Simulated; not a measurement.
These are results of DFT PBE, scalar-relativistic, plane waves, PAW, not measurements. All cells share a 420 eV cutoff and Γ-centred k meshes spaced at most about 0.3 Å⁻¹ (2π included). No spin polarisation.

All energies are static (0 K, no zero-point motion).

Two relaxed structures of AlIn₂N₃:

A. Space group Imm2 (No. 44), orthorhombic, a = 3.391 Å, b = 10.257 Å, c = 4.838 Å. Al has 4 N at 1.90–1.97 Å; In has 4 N at 2.16–2.20 Å; N on a site of symmetry mm2 is surrounded by 2 Al at 1.97 Å and 2 In at 2.20 Å; N on a site of symmetry m is surrounded by 1 Al at 1.90 Å and 3 In at 2.16–2.18 Å.

B. Space group Cmc2_1 (No. 36), orthorhombic, a = 10.291 Å, b = 5.923 Å, c = 5.500 Å. Around Al lie 4 N at 1.91–1.92 Å; In is surrounded by 4 N at 2.18–2.19 Å; N on a site of symmetry 1 is surrounded by 1 Al at 1.91 Å and 3 In at 2.18–2.19 Å; N on a site of symmetry m is surrounded by 2 Al at 1.91–1.92 Å and 2 In at 2.19 Å.

Task: Which form is favoured at zero pressure, and by what margin per atom?

Result: B is lower, by 35 meV/atom. A has Al and In ordered on zinc blende sites, space group Imm2 (No. 44), 14.0 Å³/atom and a gap of 0.48 eV on its mesh; B has Al and In ordered on wurtzite sites, space group Cmc2_1 (No. 36), 14.0 Å³/atom and a gap of 0.88 eV. Origin: A, invented, then shaken at random and relaxed again; B, reached from a Materials Project cell.

Kohn–Sham gaps at this level usually fall short of measured ones. Cells relaxed within their symmetry can be saddle points.
